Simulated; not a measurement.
Crystal: NiO2.

```
Ni O
1.0
     2.79878    0.00000    0.00000
    -1.39939    2.42382    0.00000
     0.00000    0.00000    4.61827
Ni O
1 2
Cartesian
  0.0000 0.0000 2.3091
  0.0000 1.6159 1.3576
  1.3994 0.8079 3.2607
```

The cell comes from a database or a generator and needn't be the stable form of this composition.

| Property | Result |
| --- | --- |
| Program | unnamed code |
| Task | single point |
| Functional | PBE |
| Potentials or basis | built-in PAW |
| Cutoff | 420 eV (not typed: the program's choice for these potentials) |
| k mesh | 11 × 11 × 6 |
| Occupations | fermi-dirac, width 0.05 eV |
| Spin | collinear spin, ferromagnetic start |
| Starting moments | [1.0, 0.0, 0.0] μB |

On this cell: pressure 2.9 GPa; largest force 0.042 eV/Å; net moment 0.00 μB per cell; band gap on the k mesh 0.96 eV, indirect (least direct gap 1.22 eV).

The same run follows on a disturbed copy (atoms moved at random, drawn with an rms of 0.05 Å):

```
Ni O
1.0
     2.79878    0.00000    0.00000
    -1.39939    2.42382    0.00000
     0.00000    0.00000    4.61827
Ni O
1 2
Cartesian
  0.0220 0.0614 2.2762
  -0.0335 1.6436 1.3483
  1.4425 0.8056 3.2880
```

Task: What changes?

Result: The energy moves by +28.4 meV/atom; pressure 1.4 GPa; largest force 1.687 eV/Å; net moment 0.00 μB per cell; band gap on the k mesh 0.86 eV, indirect (least direct gap 1.12 eV).

Forces in eV/Å, atoms in the order of the input:
```
Ni  -0.431 -1.022  1.271
O    0.724  0.384 -0.355
O   -0.294  0.638 -0.916
```

Stress tensor (GPa, compression positive):
```
 2.88 -1.82 -4.90
-1.82  2.48  1.45
-4.90  1.45 -1.17
```

Caveats: odd divisions of the mesh miss points on the zone boundary, where band edges often lie, so the gap on the mesh can be too wide; the starting moments weren't kept.

A k mesh can miss the band edges.

Of two timed runs behind this (PBE single point; inputs of 3 atoms), the shorter needed 6.4 s of wall time and the longer 46 s, on one thread of Intel Xeon at 2.3 GHz. Launch command: `dft run input.yaml --threads 1 --pin off --max-ram 3584MiB --backend cpu --events-out ev --progress --plain --runs-dir out`. The hosts were shared with other jobs. The program was a development build.
